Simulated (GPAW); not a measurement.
Crystal: InCo3N.

```xyz
5
Lattice="3.8271 0.0000 0.0000 0.0000 3.8271 0.0000 0.0000 0.0000 3.8271" Properties=species:S:1:pos:R:3 pbc="T T T"
In    0.0000    0.0000    0.0000
Co    0.0000    1.9136    1.9136
Co    1.9136    0.0000    1.9136
Co    1.9136    1.9136    0.0000
N     1.9136    1.9136    1.9136
```

The cell comes from a database or a generator and needn't be the stable form of this composition.

Base run:

```yaml
Program: GPAW 26.7.0
Functional: RPBE
Potentials_or_basis: the program's PAW data sets (release 1.2.1) made for this functional
Cutoff: 800 eV
Basis: pw
k_mesh: 5 × 5 × 5
Occupations: fermi-dirac, width 0.05 eV
Spin: collinear spin, ferromagnetic start
Starting_moments: "[0.0, 2.0, 2.0, 2.0, 0.0] μB"
```

Its results: pressure 9.6 GPa; net moment 2.90 μB per cell; site moments In -0.03; Co +0.97; N +0.06 μB.

Question: The run is repeated on the same cell with these changes: functional from RPBE to revPBE. What comes out?

Answer: Pressure 8.1 GPa; net moment 2.87 μB per cell; site moments In -0.03; Co +0.96; N +0.06 μB.

Wall time of the runs with 5 atoms in the input: revPBE band structure, 3.7 min; RPBE band structure, 3.7 min. They ran on one thread of Arm Neoverse V2. The times give a sense of scale, and aren't a controlled comparison. The hosts were shared with other jobs.
